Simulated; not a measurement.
# Relaxing BP

Computed with DFT PBE, scalar-relativistic, plane waves, PAW. Run with 420 eV cutoff, 12×12×6 k-mesh, Gaussian smearing of 0.02 eV, no spin polarisation.

What was changed: relaxed at 1 GPa.

Command:

```bash
dft run input.yaml --threads 1 --pin off --max-ram 2560MiB --backend cpu --events-out ev --progress --plain --runs-dir out
```

Input:

```yaml
crystal:
  lattice:
    - [3.1892835318, 0.0, 0.0]
    - [-1.5946417659, 2.7620005584, 0.0]
    - [0.0, 0.0, 5.2882718334]
  atoms:
    - { symbol: B, position: [0.6666666667, 0.3333333333, 0.5003791136] }
    - { symbol: B, position: [0.3333333333, 0.6666666667, 0.0003791136] }
    - { symbol: P, position: [0.6666666667, 0.3333333333, 0.8746208864] }
    - { symbol: P, position: [0.3333333333, 0.6666666667, 0.3746208864] }
basis:
  ecutwfc: 420
kpoints:
  mp_grid: { grid: [12, 12, 6] }
hamiltonian:
  xc: pbe
scf:
  occupations: { method: gaussian, width: 0.02 }
output:
  forces: true
  stress: true
  eigenvalues: true
relax:
  adjacent_minimum: "off"
  f_tol: 0.008
  max_steps: 50
  cell: { stress_tol: 0.08, p_target: 1.0 }
```

F is the free energy. Steps run on the plane waves of an earlier cell, but the last one, and at times one on the way, on a freshly chosen basis, so a repeated geometry can differ a little in energy. The relaxation lowers the enthalpy F + PV at the target pressure, so F itself can rise.

Steps:

| step | F − F(1) (eV) | largest force component (eV/Å) | V (Å³/atom) | P (GPa) |
| --- | --- | --- | --- | --- |
| 1 | 0.0000 | 0.005 | 11.646 | 1.62 |
| 2 | -0.0008 | 0.000 | 11.670 | 1.27 |
| 3 | -0.0013 | 0.003 | 11.690 | 0.99 |
| 4 | -0.0014 | 0.003 | 11.690 | 0.99 |

Relaxed structure:

```cif
data_structure
_symmetry_space_group_name_H-M 'P 1'
_symmetry_Int_Tables_number 1
_cell_length_a 3.1936
_cell_length_b 3.1936
_cell_length_c 5.2941
_cell_angle_alpha 90.000
_cell_angle_beta 90.000
_cell_angle_gamma 120.000
_cell_volume 46.76
loop_
_atom_site_label
_atom_site_type_symbol
_atom_site_fract_x
_atom_site_fract_y
_atom_site_fract_z
_atom_site_occupancy
B1 B 0.66667 0.33333 0.50037 1
B2 B 0.33333 0.66667 0.00037 1
P1 P 0.66667 0.33333 0.87463 1
P2 P 0.33333 0.66667 0.37463 1
```

Symmetry: P6_3mc, No. 186, hexagonal system. Conventional cell: a = 3.194 Å, b = 3.194 Å, c = 5.294 Å, α = 90.00°, β = 90.00°, γ = 120.00°. B (site symmetry 3m) is surrounded by 4 P at 1.96 to 1.98 Å. Around P (site symmetry 3m) lie 4 B at 1.96 to 1.98 Å.

The run converged. The run took 19 s on 1 thread of Intel(R) Xeon(R) Platinum 8488C (Sapphire Rapids), on a shared host, peak memory 0.42 GiB.